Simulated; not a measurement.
**Li2Si2O5: properties at the relaxed cell**

Aim: for Li2Si2O5, relax it again with other functionals.

Computed with an electronic-structure code (DFT PBE, scalar-relativistic, plane waves, PAW, unless a step's input says otherwise).

2 further runs of the same task are left out: 2 set aside as unsound or not needed.

**1. The structure to begin with**

It takes space group Ccc2 (No. 37, orthorhombic). The conventional cell has a = 5.876 Å, b = 14.768 Å, c = 4.843 Å, α = 90.00°, β = 90.00°, γ = 90.00°. Li (site symmetry 1) has 4 O at 1.95 to 2.08 Å as nearest neighbours. Si (site symmetry 1) is surrounded by 4 O at 1.59 to 1.67 Å. O (site symmetry 1) is surrounded by 1 Si at 1.59 Å and 3 Li at 1.95 to 1.97 Å. Around O (site symmetry 1) lie 2 Si at 1.67 Å and 1 Li at 2.08 Å. O (site symmetry 2) has 2 Si at 1.63 Å as nearest neighbours.

Structure file:

```
CELL_PARAMETERS angstrom
2.93814 -7.38410 0.00000
2.93814 7.38410 0.00000
0.00000 0.00000 4.84298
ATOMIC_POSITIONS crystal
Li 0.90547 0.79034 0.50300
Li 0.09453 0.20966 0.50300
Li 0.20966 0.09453 0.00300
Li 0.79034 0.90547 0.00300
Si 0.49229 0.19645 0.50823
Si 0.50771 0.80355 0.50823
Si 0.80355 0.50771 0.00823
Si 0.19645 0.49229 0.00823
O 0.24008 0.09704 0.60115
O 0.75992 0.90296 0.60115
O 0.90296 0.75992 0.10115
O 0.09704 0.24008 0.10115
O 0.72972 0.45551 0.67421
O 0.27028 0.54449 0.67421
O 0.54449 0.27028 0.17421
O 0.45551 0.72972 0.17421
O 0.50000 0.00000 0.56466
O 0.00000 0.50000 0.06466
```

It is the result of an earlier relaxation at this level (volume 11.67 Å³/atom; gap on the mesh: 5.21 eV).

**2. Relaxing with PBEsol**

input.yaml

```yaml
crystal:
  lattice:
    - [2.9381417236, -7.3840980905, 0.0]
    - [2.9381417236, 7.3840980905, 0.0]
    - [0.0, 0.0, 4.8429788588]
  atoms:
    - { symbol: Li, position: [0.9054736525, 0.7903360678, 0.5030034487] }
    - { symbol: Li, position: [0.0945263475, 0.2096639322, 0.5030034487] }
    - { symbol: Li, position: [0.2096639322, 0.0945263475, 0.0030034487] }
    - { symbol: Li, position: [0.7903360678, 0.9054736525, 0.0030034487] }
    - { symbol: Si, position: [0.4922887023, 0.1964529516, 0.5082273255] }
    - { symbol: Si, position: [0.5077112977, 0.8035470484, 0.5082273255] }
    - { symbol: Si, position: [0.8035470484, 0.5077112977, 0.0082273255] }
    - { symbol: Si, position: [0.1964529516, 0.4922887023, 0.0082273255] }
    - { symbol: O, position: [0.2400763786, 0.0970365735, 0.6011521932] }
    - { symbol: O, position: [0.7599236214, 0.9029634265, 0.6011521932] }
    - { symbol: O, position: [0.9029634265, 0.7599236214, 0.1011521932] }
    - { symbol: O, position: [0.0970365735, 0.2400763786, 0.1011521932] }
    - { symbol: O, position: [0.7297245878, 0.4555057844, 0.6742063485] }
    - { symbol: O, position: [0.2702754122, 0.5444942156, 0.6742063485] }
    - { symbol: O, position: [0.5444942156, 0.2702754122, 0.1742063485] }
    - { symbol: O, position: [0.4555057844, 0.7297245878, 0.1742063485] }
    - { symbol: O, position: [0.5, 0.0, 0.5646613679] }
    - { symbol: O, position: [0.0, 0.5, 0.0646613679] }
basis:
  ecutwfc: 420
kpoints:
  mp_grid: { grid: [4, 4, 6] }
hamiltonian:
  xc: pbesol
scf:
  occupations: { method: gaussian, width: 0.02 }
output:
  forces: true
  stress: true
  eigenvalues: true
  write_density: true
  write_potential: true
  elf: true
  volumetric_format: npy
relax:
  adjacent_minimum: "off"
  f_tol: 0.005
  max_steps: 50
  cell: { stress_tol: 0.05 }
```

Command:

```
> dft run input.yaml --threads 8 --pin off --max-ram 22528MiB --backend cpu --events-out ev --progress --plain --runs-dir out
```

The log of the run:

```text
Warning: RAYON_NUM_THREADS=8 ignored (pool sized by the plan → 8); use --threads N
Engine: dft, x86_64-unknown-linux-gnu
Pseudopotentials: kind: paw
Pseudopotential: Li, paw, valence charge 3, recommended cutoff 420 eV (normal), Li.paw
Pseudopotential: Si, paw, valence charge 4, recommended cutoff 420 eV (normal), Si.paw
Pseudopotential: O, paw, valence charge 6, recommended cutoff 420 eV (normal), O.paw
Functional definition: PBEsol
  exchange = pbesol_x
  correlation = pbesol_c
Crystal: 18 atoms, lattice volume = 210.142 Å³
Basis set: ecut = 420 eV, 4097 PW (Γ), exchange–correlation on 108×108×72 points (8 copies of the dense FFT grid, shifted against one another)
Bands: 62, of which v1, the nominal top of the filled ones, is band 44 counted from 1 (43 counted from 0)
Symmetry: 4 space group operations
Space group: Ccc2 (ITA 37), of the structure as read, at distance tolerance 5.9e-5 Å
k-points: 28 of 96 (time reversal used)
Non-local potential: Li, projectors of the file, l = 0: 3, l = 1: 2, l = 2: 1
Non-local potential: Si, projectors of the file, l = 0: 2, l = 1: 2, l = 2: 2
Non-local potential: O, projectors of the file, l = 0: 2, l = 1: 2, l = 2: 1
PAW form: soft (Blöchl's): semilocal exchange-correlation on the pseudo side does not see the compensation charge
PAW frozen core: Si, regenerated for the run's functional, and the local potential with it (the file was generated under x = pbe(κ = 0.804, μ = 0.2195149727645171), c = pbe(β = 0.06672455060314922))
PAW frozen core: O, regenerated for the run's functional, and the local potential with it (the file was generated under x = pbe(κ = 0.804, μ = 0.2195149727645171), c = pbe(β = 0.06672455060314922))
PAW one-centre angular grid: Li, 110 points (default); XC on 64 Gauss nodes
PAW one-centre angular grid: Si, 110 points (default); XC on 64 Gauss nodes
PAW one-centre angular grid: O, 110 points (default); XC on 64 Gauss nodes
Initial density: superposition of atomic densities (neutral atoms: chi_scale 0, normalization atom), corrected by the library's trained network
Initial wavefunctions: pseudopotential atomic-orbital guess
Functional: x = pbesol(κ = 0.804, μ = 0.12345679012345678), c = pbesol(β = 0.046)
SCF iter   1: F=—  HF=-8929.078476 eV  |F-HF|=—  |Δ(HF+E_count)|=         —  Δρ=1.17e-2  dr2=2.29e-1  ethr=1.77e-3  ⟨swp⟩=6.2  Hψ=7961  notcnv=0  defer=133
preconditioner: auto → Resta (q_TF=auto, 2.360 Å⁻¹)  ε∞=3.0  [insulator: Δε(μ)=4.961 eV  Ē_g=16.010 eV  σ=0.020 eV  W_gap=1.00  n_scr=44 (ndim 8)  ℏωp=22.9 eV  f_vac=0.118  D(μ)=0.00/eV (n_scr^D=0)  ε∞_Penn≈3.0]
SCF iter   2: F=—  HF=-8929.013402 eV  |F-HF|=—  |Δ(HF+E_count)|=   6.51e-2  Δρ=2.18e-3  dr2=4.43e-3  ethr=2.60e-4  ⟨swp⟩=2.1  Hψ=2894  notcnv=0  defer=332
SCF iter   3: F=—  HF=-8929.013013 eV  |F-HF|=—  |Δ(HF+E_count)|=   3.90e-4  Δρ=8.09e-4  dr2=1.04e-3  ethr=5.03e-6  ⟨swp⟩=2.0  Hψ=2527  notcnv=0  defer=332
SCF iter   4: F=—  HF=-8929.013248 eV  |F-HF|=—  |Δ(HF+E_count)|=   2.36e-4  Δρ=4.66e-4  dr2=3.54e-4  ethr=1.18e-6  ⟨swp⟩=2.1  Hψ=2647  notcnv=0  defer=332
SCF iter   5: F=—  HF=-8929.013273 eV  |F-HF|=—  |Δ(HF+E_count)|=   2.45e-5  Δρ=8.40e-5  dr2=2.20e-5  ethr=4.03e-7  ⟨swp⟩=2.0  Hψ=2228  notcnv=0  defer=332
SCF iter   6: F=—  HF=-8929.013068 eV  |F-HF|=—  |Δ(HF+E_count)|=   2.05e-4  Δρ=2.16e-5  dr2=1.33e-6  ethr=2.50e-8  ⟨swp⟩=2.5  Hψ=2424  notcnv=0  defer=332
SCF iter   7: F=—  HF=-8929.013071 eV  |F-HF|=—  |Δ(HF+E_count)|=   2.23e-6  Δρ=8.37e-6  dr2=1.60e-7  ethr=1.51e-9  ⟨swp⟩=2.0  Hψ=2389  notcnv=0  defer=332
SCF iter   8: F=—  HF=-8929.013071 eV  |F-HF|=—  |Δ(HF+E_count)|=   2.52e-7  Δρ=8.12e-6  dr2=1.00e-7  ethr=1.14e-10  ⟨swp⟩=18.5  Hψ=14068  notcnv=0
SCF iter   9: F=-8929.013071 eV  HF=-8929.013071 eV  |F-HF|=3.89e-9  |Δ(HF+E_count)|=   1.44e-8  Δρ=1.18e-6  dr2=2.44e-9  ethr=1.14e-10  ⟨swp⟩=8.0  Hψ=9461  notcnv=0
SCF 1 converged in 9 iterations: F = -8929.013071 eV  dr2 = 2.44e-9
relax step   1: F+E_penalty+E_count = -8929.01307086 eV  Δ(F+E_penalty+E_count) = +0.000e0 eV  max|allowed force component| = 1.070e-1 eV/Å  Δτ_max = 0.0000 Å  P = -2.583 GPa  Ω = 210.142 Å³  (9 SCF iters, dr2 threshold 1.00e-7 eV, accepted)
[... from here on, the SCF cycles and remarks between the steps are left out ...]
relax step   2: F+E_penalty+E_count = -8929.04518833 eV  Δ(F+E_penalty+E_count) = -3.212e-2 eV  max|allowed force component| = 4.594e-2 eV/Å  Δτ_max = 0.0045 Å  P = -1.400 GPa  Ω = 207.967 Å³  energy of the carried Pulay correction = +8.072e-3 eV  (6 SCF iters, dr2 threshold 1.80e-6 eV, accepted)
relax step   3: F+E_penalty+E_count = -8929.06544582 eV  Δ(F+E_penalty+E_count) = -2.026e-2 eV  max|allowed force component| = 2.182e-2 eV/Å  Δτ_max = 0.0079 Å  P = +0.061 GPa  Ω = 205.323 Å³  energy of the carried Pulay correction = +1.800e-2 eV  (6 SCF iters, dr2 threshold 1.80e-6 eV, accepted)
relax step   4: F+E_penalty+E_count = -8929.06575515 eV  Δ(F+E_penalty+E_count) = -3.093e-4 eV  max|allowed force component| = 1.545e-2 eV/Å  Δτ_max = 0.0017 Å  P = +0.035 GPa  Ω = 205.291 Å³  energy of the carried Pulay correction = +1.812e-2 eV  (5 SCF iters, dr2 threshold 2.98e-8 eV, accepted)
relax step   5: F+E_penalty+E_count = -8929.06632255 eV  Δ(F+E_penalty+E_count) = -5.674e-4 eV  max|allowed force component| = 9.056e-3 eV/Å  Δτ_max = 0.0037 Å  P = +0.002 GPa  Ω = 205.188 Å³  energy of the carried Pulay correction = +1.851e-2 eV  (6 SCF iters, dr2 threshold 1.49e-8 eV, accepted)
relax step   6: F+E_penalty+E_count = -8929.06644831 eV  Δ(F+E_penalty+E_count) = -1.258e-4 eV  max|allowed force component| = 7.468e-3 eV/Å  Δτ_max = 0.0028 Å  P = -0.003 GPa  Ω = 205.156 Å³  energy of the carried Pulay correction = +1.863e-2 eV  (6 SCF iters, dr2 threshold 5.13e-9 eV, accepted)
relax step   7: F+E_penalty+E_count = -8929.06651702 eV  Δ(F+E_penalty+E_count) = -6.871e-5 eV  max|allowed force component| = 3.543e-2 eV/Å  Δτ_max = 0.0021 Å  P = +0.002 GPa  Ω = 205.133 Å³  energy of the carried Pulay correction = +1.872e-2 eV  (6 SCF iters, dr2 threshold 3.49e-9 eV, rejected (line search))
relax step   8: F+E_penalty+E_count = -8929.06648496 eV  Δ(F+E_penalty+E_count) = -3.665e-5 eV  max|allowed force component| = 2.753e-3 eV/Å  Δτ_max = 0.0010 Å  P = +0.002 GPa  Ω = 205.155 Å³  energy of the carried Pulay correction = +1.863e-2 eV  (7 SCF iters, accepted)
relax step   9: F+E_penalty+E_count = -8929.05008979 eV  Δ(F+E_penalty+E_count) = +1.640e-2 eV  max|allowed force component| = 2.714e-3 eV/Å  Δτ_max = 0.0000 Å  P = -0.145 GPa  Ω = 205.155 Å³  stress off target by 1.58e-1 GPa  SCF on the basis re-selected at this cell (its energy is not comparable with the rows above)  (6 SCF iters)
relax step  10: F+E_penalty+E_count = -8929.05248199 eV  Δ(F+E_penalty+E_count) = -2.392e-3 eV  max|allowed force component| = 9.728e-3 eV/Å  Δτ_max = 0.0033 Å  P = +0.079 GPa  Ω = 204.549 Å³  energy of the carried Pulay correction = +2.285e-3 eV  (6 SCF iters, dr2 threshold 6.22e-8 eV, accepted)
relax step  11: F+E_penalty+E_count = -8929.05175186 eV  Δ(F+E_penalty+E_count) = +7.301e-4 eV  max|allowed force component| = 1.208e-3 eV/Å  Δτ_max = 0.0012 Å  P = -0.002 GPa  Ω = 204.766 Å³  energy of the carried Pulay correction = +1.471e-3 eV  (6 SCF iters, dr2 threshold 1.75e-8 eV, accepted)
relax step  12: F+E_penalty+E_count = -8929.05024326 eV  Δ(F+E_penalty+E_count) = +1.509e-3 eV  max|allowed force component| = 1.195e-3 eV/Å  Δτ_max = 0.0000 Å  P = -0.009 GPa  Ω = 204.766 Å³  stress off target by 1.27e-2 GPa  SCF on the basis re-selected at this cell (its energy is not comparable with the rows above)  (4 SCF iters)
basis re-selected at this cell: Δ(F+E_penalty+E_count) = +1.509e-3 eV, ΔP = -0.007 GPa vs the last step (what re-selecting the basis moved, of the pressure what is left beyond the Pulay correction that the steps carried, after the strain that the cell walked since its last selection, with what the two solves' SCF thresholds leave and, on support functions, any second-order correction that the steps lacked; it is no measure of the basis error at this ecutwfc). This SCF's stress stands 1.27e-2 GPa from its target on what of the cell is left free (relax.cell.stress_tol is 5.00e-2 GPa) and its largest allowed force component is 1.20e-3 eV/Å (relax.f_tol is 5.00e-3 eV/Å): within both
SCF converged after 4 iterations
Free energy (F): -8929.050243 eV
Harris-Foulkes:  -8929.050243 eV  (|F-HF|=1.06e-10)
Internal energy: -8929.050243 eV  (E = F + TS)
E sigma→0 (E₀):  -8929.050243 eV
Fermi energy:    5.177203 eV
--- Per-component energies (eV) ---
  E_band       = -623.846453
  E_kinetic    = 2046.928657
  E_local      = -5194.106729  (includes V_loc(G=0)·N_el)
  E_nonlocal   = 449.093019
  E_hartree    = 1844.057727
  E_xc         = -999.621598
  E_vxc        = -1190.311905  (∫ρ·V_xc dr)
  E_paw        = -3606.153849  (= ΣΔE_a)
  E_vpaw       = -423.590697  (= ΣTr[D̂ρ^β])
  E_aug_tail   = 0.025567  (compensation charges beyond the density's cutoff)
  E_ewald      = -3469.752158
  E_core_change = 0.479122  (= ΣΔE_core)
  E_smearing   = -0.000000  (= −TS)
  E_closure    = -0.000000  (closes the sum)
  Σ components = -8929.050243   (vs F -8929.050243, Δ=0.00e0)
--- Forces (eV/Å), atoms counted from 1 ---
  atom   1  Li    -0.00006509    -0.00018989    -0.00024532
  atom   2  Li     0.00006509     0.00018989    -0.00024532
  atom   3  Li     0.00006509    -0.00018989    -0.00024532
  atom   4  Li    -0.00006509     0.00018989    -0.00024532
  atom   5  Si    -0.00020333    -0.00119527    -0.00033574
  atom   6  Si     0.00020333     0.00119527    -0.00033574
  atom   7  Si     0.00020333    -0.00119527    -0.00033574
  atom   8  Si    -0.00020333     0.00119527    -0.00033574
  atom   9  O      0.00037488    -0.00052904     0.00012121
  atom  10  O     -0.00037488     0.00052904     0.00012121
  atom  11  O     -0.00037488    -0.00052904     0.00012121
  atom  12  O      0.00037488     0.00052904     0.00012121
  atom  13  O      0.00010393     0.00009016     0.00056687
  atom  14  O     -0.00010393    -0.00009016     0.00056687
  atom  15  O     -0.00010393     0.00009016     0.00056687
  atom  16  O      0.00010393    -0.00009016     0.00056687
  atom  17  O     -0.00000000    -0.00000000    -0.00021445
  atom  18  O      0.00000000     0.00000000    -0.00021445
  max |Σ_I F_I| component: 8.21e-7 eV/Å
--- Stress (GPa, compression-positive) ---
       -0.007426       0.000000      -0.000000
        0.000000      -0.005847       0.000000
       -0.000000       0.000000      -0.012655
  P = ⅓ Tr σ = -0.0086 GPa (-0.086 kbar)
--- Band table (eV; the first three rows and the last of 28) ---
  k-point 0: bands = ["-38.6402", "-38.6133", "-38.5907", "-38.5889", "-16.8198", "-16.3826", "-15.5403", "-15.0589", "-15.0369", "-14.9731", "-13.6824", "-13.6201", "-13.5188", "-13.4930", "-5.9699", "-5.0252", "-4.5125", "-3.2755", "-3.0526", "-2.9495", "-1.7149", "-1.4871", "-1.0857", "-1.0278", "-0.7412", "-0.2106", "-0.1599", "-0.1259", "-0.0288", "0.2973", "0.6234", "0.7365", "0.8163", "1.0110", "1.2555", "1.3054", "1.6815", "1.7168", "1.7557", "1.8098", "2.1631", "2.2040", "2.2291", "2.4778", "7.7837", "10.4971", "11.3516", "11.4190", "11.4676", "11.8491", "12.0425", "12.3252", "12.4300", "12.5759", "12.6683", "12.7664", "13.0095", "13.6168", "14.1856", "14.2396", "14.2643", "14.5137"]
[... 3 lines left out ...]
--- Relaxed structure (10 steps of the walk, 9 accepted, 2 SCFs on fresh bases) ---
  F+E_penalty+E_count = -8929.05024326 eV   max|allowed force component| = 1.195e-3 eV/Å   (the final SCF, on the basis selected at the relaxed cell)
  cell:  # Å, volume = 204.7665 Å³
    - [2.9135062950850457, -7.33587347172637, 3.1422655734322388e-18]
    - [2.9135062950850457, 7.33587347172637, 3.1422655734322303e-18]
    - [5.1794389694113836e-18, -2.7377109578804457e-33, 4.790281292149411]
  atoms:
    - { symbol: Li, position: [0.905360704618881, 0.7904506075024071, 0.5047986590348312] }
    - { symbol: Li, position: [0.09463929538111915, 0.2095493924975928, 0.5047986590348312] }
    - { symbol: Li, position: [0.2095493924975928, 0.09463929538111915, 0.004798659034831175] }
    - { symbol: Li, position: [0.7904506075024071, 0.905360704618881, 0.004798659034831175] }
    - { symbol: Si, position: [0.4918181782648761, 0.19632905331333178, 0.5076177596910018] }
    - { symbol: Si, position: [0.5081818217351238, 0.8036709466866682, 0.5076177596910018] }
    - { symbol: Si, position: [0.8036709466866682, 0.5081818217351238, 0.00761775969100162] }
    - { symbol: Si, position: [0.19632905331333178, 0.4918181782648761, 0.007617759691001619] }
    - { symbol: O, position: [0.2392235211058858, 0.09720413611047903, 0.6022177530771778] }
    - { symbol: O, position: [0.7607764788941144, 0.9027958638895212, 0.6022177530771778] }
    - { symbol: O, position: [0.9027958638895212, 0.7607764788941144, 0.10221775307717779] }
    - { symbol: O, position: [0.09720413611047903, 0.2392235211058858, 0.10221775307717779] }
    - { symbol: O, position: [0.7319466153833, 0.4576479224217934, 0.6709348015558055] }
    - { symbol: O, position: [0.26805338461670003, 0.5423520775782066, 0.6709348015558055] }
    - { symbol: O, position: [0.5423520775782066, 0.26805338461670003, 0.17093480155580548] }
    - { symbol: O, position: [0.4576479224217934, 0.7319466153833, 0.17093480155580548] }
    - { symbol: O, position: [0.5, -5.037227313038346e-19, 0.5667020529823679] }
    - { symbol: O, position: [-5.9289251088873e-20, 0.5, 0.06670205298236782] }
```

Run time: 43 s. Hardware: 8 threads of Intel Xeon Platinum 8488C (Sapphire Rapids), shared host; peak memory 1.1 GiB.

Step by step:

```csv
step,energy from step 1 (eV/cell),largest force component (eV/Å),pressure (GPa),volume (Å³)
1,0.0000,0.1070,-2.58,210.14
2,-0.0321,0.0459,-1.40,207.97
3,-0.0524,0.0218,0.06,205.32
4,-0.0527,0.0155,0.03,205.29
5,-0.0533,0.0091,0.00,205.19
6,-0.0534,0.0075,0.00,205.16
7,-0.0534,0.0354,0.00,205.13
8,-0.0534,0.0028,0.00,205.16
9,-0.0370,0.0027,-0.14,205.16
10,-0.0394,0.0097,0.08,204.55
11,-0.0387,0.0012,0.00,204.77
12,-0.0372,0.0012,-0.01,204.77
```

Step 1 is the start. Steps 9, 12 each repeat the geometry before them on a plane-wave basis chosen anew, so the energy can jump there without any move. Step 7 was tried and not accepted.

Lengths and angles in the start's conventional setting:

|  | before | after | change |
| --- | --- | --- | --- |
| a (Å) | 5.876 | 5.827 | -0.8 % |
| b (Å) | 14.768 | 14.672 | -0.7 % |
| c (Å) | 4.843 | 4.790 | -1.1 % |
| volume (Å³/atom) | 11.67 | 11.38 | -2.6 % |
| shortest distance (Å) | 1.595 | 1.588 | -0.4 % |
| space group (0.01 Å) | Ccc2 | Ccc2 | same |

Forces and stress were held to the start's 4 operations: a distortion of lower symmetry was not tested.

Axes a, b and c in the maps are those of this run's conventional cell (a, b, c = 5.827, 14.672, 4.790 Å).

Density in a lattice plane of the grid's cell (edges 14.67 and 4.79 Å, at 0.152 of the third edge), which holds Li and Si and O.

Ten even steps from '0' (0.01 e/Å³) to '9' (5.58 e/Å³):
```
000000004810000000100184
000000001100000000000000
024100210000000000000049
048100100000001840000000
000000000000000110000000
094000000000000001200142
```
Columns run along the first of these edges and rows up along the second, over one cell in 24 and 6 even steps from the bottom left corner. Atoms in the plane (fractional): Li at (0.94, 0.50), Li at (0.06, 1.00), Si at (0.35, 0.49), Si at (0.65, 0.99), O at (0.07, 0.40), O at (0.93, 0.90).

ELF in the same plane.

Ten even steps from '0' (0.00) to '9' (0.98):
```
500000058780144215861778
012101217720000000100221
188717871154103762000089
587716851244108785000000
012200100000002771210121
198000026730145117871788
```
Columns run along the first of these edges and rows up along the second, over one cell in 24 and 6 even steps from the bottom left corner. Atoms in the plane (fractional): Li at (0.94, 0.50), Li at (0.06, 1.00), Si at (0.35, 0.49), Si at (0.65, 0.99), O at (0.07, 0.40), O at (0.93, 0.90).

Both are smooth fields of the valence electrons: close to the nuclei they are not physical.

Outside the cores ELF peaks at 0.87 in the shell around O, 0.6 Å from O; 0.85 on the O–Si line, 0.7 Å from O.

(Continued in part 2 of 3.)
